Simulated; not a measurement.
The system is EuGe3Pt.

```xyz
5
Lattice="-2.2317 2.2317 5.0312 2.2317 -2.2317 5.0312 2.2317 2.2317 -5.0312" Properties=species:S:1:pos:R:3 pbc="T T T"
Pt    0.0000    0.0000    6.5156
Eu    0.0000    0.0000    0.0000
Ge    2.2317    0.0000    2.5849
Ge    0.0000    2.2317    2.5849
Ge    0.0000    0.0000    4.0703
```

Alike in all runs: program unnamed; functional PBE; potentials or basis built-in PAW; cutoff 420 eV (not typed: the program's choice for these potentials); k mesh 8 × 8 × 8; occupations fermi-dirac, width 0.05 eV.

The same cell was started in several ways:

```csv
start,free energy over the lowest (meV/atom),net moment (μB),site or absolute moments (μB),gap
"collinear spin, random start of up to 4.29 μB",0.0,6.78,"Pt -0.02; Eu +6.74; Ge -0.02, -0.01",none (metal or under the smearing width)
"collinear spin, ferromagnetic start of up to 7 μB",0.0,6.78,"Pt -0.02; Eu +6.74; Ge -0.02, -0.01",none (metal or under the smearing width)
no spin polarisation,1384.6,-,-,none (metal or under the smearing width)
```

Allowing spin polarisation gains 1385 meV/atom. A still lower state may exist.

Caveats: without U or exact exchange the f levels are misplaced, which can close gaps and shift moments and volumes.

Timing: 3 timed runs behind this (PBE single point; inputs of 5 atoms) took 29 to 59 s of wall time each, on 2 threads of Arm Neoverse V1. Launch command: `dft run input.yaml --threads 2 --pin off --max-ram 5632MiB --backend cpu --events-out ev --progress --plain --runs-dir out`. The hosts were shared, and the program was a development build.
